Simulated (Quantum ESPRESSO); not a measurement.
**TaF3: single point with PBE**

Crystal: TaF3.

```
Ta F
1.0
     3.90120    0.00000    0.00000
     0.00000    3.90120    0.00000
     0.00000    0.00000    3.90120
Ta F
1 3
Direct
  0.98840 0.99287 0.99852
  0.99815 0.98916 0.50636
  0.99607 0.50675 0.00910
  0.49141 0.98483 0.00771
```

The cell isn't the ideal one: atoms moved at random, drawn with an rms of 0.05 Å.

```
Program             : Quantum ESPRESSO 7.5
Task                : single point
Functional          : PBE
Potentials or basis : SSSP 1.3 efficiency PBE
Cutoff              : 748 eV
Density cutoff      : 5987 eV
k mesh              : 7 × 7 × 7
Occupations         : fermi-dirac, width 0.05 eV
Spin                : no spin polarisation
```

- Pressure: 26.5 GPa
- Largest force: 2.365 eV/Å
- Band gap on the k mesh: none (metal or under the smearing width)

Forces in eV/Å, atoms in the order of the input:
```
Ta   0.606  1.867  1.318
F   -0.109  0.066 -1.109
F   -0.087 -2.043 -0.109
F   -0.411  0.110 -0.100
```

Stress tensor (GPa, compression positive):
```
26.01 -0.07 -0.21
-0.07 27.14 -0.15
-0.21 -0.15 26.33
```

Levels at points of the mesh, in eV from the Fermi level:
```
           k point  band 14  band 15  band 16  band 17  band 18  band 19  band 20  band 21
(0.00, 0.00, 0.00)    -9.25    -9.24    -9.24    -1.22    -1.21    -1.20    -0.52     2.64
```

Wall time 73 s on 1 thread of Intel(R) Xeon(R) 6975P-C (Granite Rapids), with other jobs on the host, peak memory 0.61 GiB.

Spin-orbit coupling is left out, which matters for the levels of Ta.
